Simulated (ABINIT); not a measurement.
# CuPd (Skaergaardite) (Pm-3m) in ABINIT: single point with PBEsol

Aim: the single point of CuPd (Skaergaardite) with PBEsol.

All numbers are computed with ABINIT 10.8.3 (patched build); they aren't measurements. Logs are shortened: lines on timing, memory, paths and dates and some standing lists are left out, and cuts for length are marked. The log counts tension as positive stress, the text compression.

## (1) The undisturbed crystal

The structure is cubic, space group Pm-3m (No. 221). The conventional cell has a = 2.988 Å, b = 2.988 Å, c = 2.988 Å, α = 90.00°, β = 90.00°, γ = 90.00°. Pd (site symmetry m-3m) is surrounded by 8 Cu at 2.59 Å. Cu (site symmetry m-3m) has 8 Pd at 2.59 Å as nearest neighbours.

## (2) Single point, PBEsol (atoms moved at random, drawn with an rms of 0.05 Å)

run.abi reads:

```
# Pseudopotentials
pp_dirpath "./"
pseudos "Pd.upf, Cu.upf"

# Structure
acell 3*1.0
rprim
     5.6465016604     0.0000000000     0.0000000000
     0.0000000000     5.6465016604     0.0000000000
     0.0000000000     0.0000000000     5.6465016604
ntypat 2
znucl 46 29
natom 2
typat 1 2
xcart
     1.4925508200     1.4621270040     1.5147695880
    -0.0417393720    -0.0369107640    -0.0161800200 Angstrom
chkprim 0
chksymtnons 0
tolsym 1.0e-6

# Plane-wave basis
ecut 46.0

# k points
kptopt 1
ngkpt 9 9 9
nshiftk 1
shiftk 0.0 0.0 0.0

# Exchange and correlation
ixc -116133

# Bands and occupations
nband 23
occopt 3
tsmear 0.05 eV

# SCF cycle
nstep 100
tolvrs 1.0e-10

# Output
iomode 3
prtwf 0
prtden 0
prteig 0
prtebands 0
```

Potentials or basis: PseudoDojo NC SR PBEsol v0.4.1 standard.

The run is started by

```console
$ abinit run.abi > log 2>&1
```

run.abo:

```text
.Version 10.8.3 of ABINIT
 Symmetries : space group P1 (#  1); Bravais aP (primitive triclinic)
================================================================================
 Values of the parameters that define the memory need of the present run
     intxc =       0    ionmov =       0      iscf =       7    lmnmax =       6
     lnmax =       6     mgfft =      36  mpssoang =       3    mqgrid =    3001
     natom =       2  nloc_mem =       1    nspden =       1   nspinor =       1
    nsppol =       1      nsym =       1    n1xccc =    2501    ntypat =       2
    occopt =       3   xclevel =       2
       mpw =        2698          nfft =       46656          nkpt =         365
================================================================================
================================================================================

--------------------------------------------------------------------------------
------------- Echo of variables that govern the present computation ------------
--------------------------------------------------------------------------------
 -outvars: echo values of preprocessed input variables --------
            acell      1.0000000000E+00  1.0000000000E+00  1.0000000000E+00 Bohr
              amu      1.06420000E+02  6.35460000E+01
          chkprim           0
      chksymtnons           0
             ecut      4.60000000E+01 Hartree
                       outvar_i_n : Printing only first  50 k-points.
              ixc     -116133
                       outvar_i_n : Printing only first  50 k-points.
         kptrlatt        9    0    0      0    9    0      0    0    9
          kptrlen      5.08185149E+01
            natom           2
            nband          23
            ngfft          36      36      36
             nkpt         365
            nstep         100
             nsym           1
           ntypat           2
                       prtocc : prtvol=0, do not print more k-points.
           occopt           3
           prtden           0
        prtebands           0
           prteig           0
            prtwf           0
            rprim      5.6465016604E+00  0.0000000000E+00  0.0000000000E+00
                       0.0000000000E+00  5.6465016604E+00  0.0000000000E+00
                       0.0000000000E+00  0.0000000000E+00  5.6465016604E+00
          spgroup           1
           tolsym      1.00000000E-06
           tolvrs      1.00000000E-10
           tsmear      1.83746611E-03 Hartree
            typat      1  2
                       outvars : Printing only first  50 k-points.
           xangst      1.4925508200E+00  1.4621270040E+00  1.5147695880E+00
                      -4.1739372000E-02 -3.6910764000E-02 -1.6180020000E-02
            xcart      2.8205122788E+00  2.7630195989E+00  2.8624996652E+00
                      -7.8875981747E-02 -6.9751235058E-02 -3.0575806512E-02
             xred      4.9951500034E-01  4.8933300033E-01  5.0695100034E-01
                      -1.3969000009E-02 -1.2353000008E-02 -5.4150000037E-03
            znucl       46.00000   29.00000

================================================================================

 chkinp: Checking input parameters for consistency.

================================================================================
== DATASET  1 ==================================================================

--- !DatasetInfo
iteration_state: {dtset: 1, }
dimensions: {natom: 2, nkpt: 365, mband: 23, nsppol: 1, nspinor: 1, nspden: 1, mpw: 2698, }
cutoff_energies: {ecut:  46.0, pawecutdg:  -1.0, }
electrons: {nelect:   3.70000000E+01, charge:   0.00000000E+00, occopt:   3.00000000E+00, tsmear:   1.83746611E-03, }
meta: {optdriver: 0, ionmov: 0, optcell: 0, iscf: 7, paral_kgb: 0, }
...

 Real(R)+Recip(G) space primitive vectors, cartesian coordinates (Bohr,Bohr^-1):
 R(1)=  5.6465017  0.0000000  0.0000000  G(1)=  0.1771008  0.0000000  0.0000000
 R(2)=  0.0000000  5.6465017  0.0000000  G(2)=  0.0000000  0.1771008  0.0000000
 R(3)=  0.0000000  0.0000000  5.6465017  G(3)=  0.0000000  0.0000000  0.1771008
 Unit cell volume ucvol=  1.8002731E+02 bohr^3
 Angles (23,13,12)=  9.00000000E+01  9.00000000E+01  9.00000000E+01 degrees

 getcut: wavevector=  0.0000  0.0000  0.0000  ngfft=  36  36  36
         ecut(hartree)=     46.000   => boxcut(ratio)=   2.08823

--- Pseudopotential description ------------------------------------------------
- pspini: atom type   1  psp file is ./Pd.upf
12 -116133 2 -1 1238                          pspcod,pspxc,lmax,lloc,mmax
     nproj     2     2     2

- pspini: atom type   2  psp file is ./Cu.upf
12 -116133 2 -1 1492                          pspcod,pspxc,lmax,lloc,mmax
     nproj     2     2     2

   1.76887752E+03                                ecore*ucvol(ha*bohr**3)
--------------------------------------------------------------------------------

================================================================================

--- !BeginCycle
iteration_state: {dtset: 1, }
solver: {iscf: 7, nstep: 100, nline: 4, wfoptalg: 0, }
tolerances: {tolvrs: 1.00E-10, }
...

     iter   Etot(hartree)      deltaE(h)  residm     vres2
 ETOT  1  -323.71695934579    -3.237E+02 4.137E-01 5.856E+02
 ETOT  2  -323.82625112478    -1.093E-01 1.191E-01 1.602E+03
 ETOT  3  -324.31538693706    -4.891E-01 1.280E-02 3.777E+01
 ETOT  4  -324.32078356045    -5.397E-03 2.763E-03 3.123E+01
 ETOT  5  -324.31551964789     5.264E-03 2.170E-03 5.655E+01
 ETOT  6  -324.32754910552    -1.203E-02 3.422E-03 1.983E-01
 ETOT  7  -324.32757803898    -2.893E-05 6.373E-04 3.177E-02
 ETOT  8  -324.32758517450    -7.136E-06 8.115E-04 3.578E-04
 ETOT  9  -324.32758526875    -9.426E-08 4.059E-04 4.107E-06
 ETOT 10  -324.32758526999    -1.235E-09 5.341E-04 4.498E-07
 ETOT 11  -324.32758527008    -9.874E-11 2.168E-04 6.584E-09
 ETOT 12  -324.32758527008     6.821E-13 3.072E-04 8.753E-11

 At SCF step   12       vres2   =  8.75E-11 < tolvrs=  1.00E-10 =>converged.

 Cartesian components of stress tensor (hartree/bohr^3)
  sigma(1 1)=  1.55521131E-04  sigma(3 2)= -9.05485937E-07
  sigma(2 2)=  1.51027305E-04  sigma(3 1)= -7.17834550E-06
  sigma(3 3)=  1.54781150E-04  sigma(2 1)= -9.86533988E-07

--- !ResultsGS
iteration_state: {dtset: 1, }
comment   : Summary of ground state results
lattice_vectors:
- [  5.6465017,   0.0000000,   0.0000000, ]
- [  0.0000000,   5.6465017,   0.0000000, ]
- [  0.0000000,   0.0000000,   5.6465017, ]
lattice_lengths: [   5.64650,    5.64650,    5.64650, ]
lattice_angles: [ 90.000,  90.000,  90.000, ] # degrees, (23, 13, 12)
lattice_volume:   1.8002731E+02
convergence: {deltae:  6.821E-13, res2:  8.753E-11, residm:  3.072E-04, diffor: null, }
etotal    :  -3.24327585E+02
entropy   :   0.00000000E+00
fermie    :   3.98533811E-01
cartesian_stress_tensor: # hartree/bohr^3
- [  1.55521131E-04,  -9.86533988E-07,  -7.17834550E-06, ]
- [ -9.86533988E-07,   1.51027305E-04,  -9.05485937E-07, ]
- [ -7.17834550E-06,  -9.05485937E-07,   1.54781150E-04, ]
pressure_GPa:  -4.5243E+00
xred      :
- [  4.9952E-01,   4.8933E-01,   5.0695E-01, Pd]
- [ -1.3969E-02,  -1.2353E-02,  -5.4150E-03, Cu]
cartesian_forces: # hartree/bohr
- [ -5.08190874E-03,  -6.41106129E-04,  -4.66824112E-03, ]
- [  5.08190874E-03,   6.41106129E-04,   4.66824112E-03, ]
force_length_stats: {min:   6.93031663E-03, max:   6.93031663E-03, mean:   6.93031663E-03, }
...

 Integrated electronic density in atomic spheres:
 ------------------------------------------------
 Atom  Sphere_radius  Integrated_density
    1        2.00000         15.26665026
    2        2.00000         17.33322054
================================================================================

 ----iterations are completed or convergence reached----

 Mean square residual over all n,k,spin=   25.836E-08; max=  30.715E-05
 reduced coordinates (array xred) for    2 atoms
       0.499515000337      0.489333000330      0.506951000342
      -0.013969000009     -0.012353000008     -0.005415000004
 rms dE/dt=  2.2593E-02; max dE/dt=  2.8695E-02; dE/dt below (all hartree)
    1       0.028695176782      0.003616319837      0.026348671469
    2      -0.028694835452     -0.003623693805     -0.026369791024

 cartesian coordinates (angstrom) at end:
    1      1.49255082000000     1.46212700400000     1.51476958800000
    2     -0.04173937200000    -0.03691076400000    -0.01618002000000

 cartesian forces (hartree/bohr) at end:
    1     -0.00508190873621    -0.00064110612890    -0.00466824112197
    2      0.00508190873621     0.00064110612890     0.00466824112197
 frms,max,avg= 4.0012202E-03 5.0819087E-03  -3.022E-08  6.530E-07  1.870E-06 h/b

 cartesian forces (eV/Angstrom) at end:
    1     -0.26132225411916    -0.03296700264188    -0.24005061013246
    2      0.26132225411916     0.03296700264188     0.24005061013246
 frms,max,avg= 2.0575101E-01 2.6132225E-01  -1.554E-06  3.358E-05  9.617E-05 e/A
 length scales=  1.000000000000  1.000000000000  1.000000000000 bohr
              =  0.529177210544  0.529177210544  0.529177210544 angstroms
 Fermi (or HOMO) energy (hartree) =   0.39853   Average Vxc (hartree)=  -0.50540
 Eigenvalues (hartree) for nkpt= 365  k points:
 kpt#   1, nband= 23, wtk=  0.00137, kpt=  0.0000  0.0000  0.0000 (reduced coord)
  -3.69584   -2.67837   -2.13623   -2.13621   -2.13616   -1.41877   -1.41876   -1.41870
   0.10961    0.23212    0.23232    0.30918    0.30976    0.30983    0.35925    0.35953
   0.39416    0.39421    0.39467    0.72486    0.72523    0.72532    0.98470
      occupation numbers for kpt#   1
   2.00000    2.00000    2.00000    2.00000    2.00000    2.00000    2.00000    2.00000
   2.00000    2.00000    2.00000    2.00000    2.00000    2.00000    2.00000    2.00000
   1.83057    1.82637    1.78272    0.00000    0.00000    0.00000    0.00000
 prteigrs : prtvol=0 or 1, do not print more k-points.

--- !EnergyTerms
iteration_state     : {dtset: 1, }
comment             : Components of total free energy in Hartree
kinetic             :  1.32511844245210E+02
hartree             :  8.38795617908781E+01
xc                  : -4.36073264849473E+01
Ewald energy        : -2.20631232947925E+02
psp_core            :  9.82560681402978E+00
local_psp           : -2.53936231298524E+02
non_local_psp       : -3.23692830198871E+01
internal            : -3.24327060901166E+02
'-kT*entropy'       : -5.24368918535758E-04
total_energy        : -3.24327585270084E+02
total_energy_eV     : -8.82540319301060E+03
band_energy         : -2.74985326407709E+01
...

 Cartesian components of stress tensor (hartree/bohr^3)
  sigma(1 1)=  1.55521131E-04  sigma(3 2)= -9.05485937E-07
  sigma(2 2)=  1.51027305E-04  sigma(3 1)= -7.17834550E-06
  sigma(3 3)=  1.54781150E-04  sigma(2 1)= -9.86533988E-07

-Cartesian components of stress tensor (GPa)         [Pressure= -4.5243E+00 GPa]
- sigma(1 1)=  4.57558965E+00  sigma(3 2)= -2.66403160E-02
- sigma(2 2)=  4.44337671E+00  sigma(3 1)= -2.11194216E-01
- sigma(3 3)=  4.55381866E+00  sigma(2 1)= -2.90248320E-02

== END DATASET(S) ==============================================================
================================================================================

 -outvars: echo values of variables after computation  --------
            acell      1.0000000000E+00  1.0000000000E+00  1.0000000000E+00 Bohr
           etotal     -3.2432758527E+02
            fcart     -5.0819087362E-03 -6.4110612890E-04 -4.6682411220E-03
                       5.0819087362E-03  6.4110612890E-04  4.6682411220E-03
            rprim      5.6465016604E+00  0.0000000000E+00  0.0000000000E+00
                       0.0000000000E+00  5.6465016604E+00  0.0000000000E+00
                       0.0000000000E+00  0.0000000000E+00  5.6465016604E+00
           strten      1.5552113125E-04  1.5102730456E-04  1.5478115008E-04
                      -9.0548593744E-07 -7.1783455008E-06 -9.8653398770E-07
           xangst      1.4925508200E+00  1.4621270040E+00  1.5147695880E+00
                      -4.1739372000E-02 -3.6910764000E-02 -1.6180020000E-02
             xred      4.9951500034E-01  4.8933300033E-01  5.0695100034E-01
                      -1.3969000009E-02 -1.2353000008E-02 -5.4150000037E-03
 Calculation completed.
```

Wall time 13 min (1 thread of Arm Neoverse V1, shared host); peak memory 0.4 GiB.

What came out:

```yaml
Free_energy: -8825.4032 eV
Pressure: -4.5 GPa
Largest_force: 0.356 eV/Å
Band_gap_on_the_k_mesh: none (metal or under the smearing width)
Valence_electrons_inside_the_program's_atomic_spheres: Pd 15.27; Cu 17.33
```

Forces on the atoms (eV/Å):
```
Pd  -0.261 -0.033 -0.240
Cu   0.261  0.033  0.240
```

Stress tensor (GPa, compression positive):
```
-4.58  0.03  0.21
 0.03 -4.44  0.03
 0.21  0.03 -4.55
```
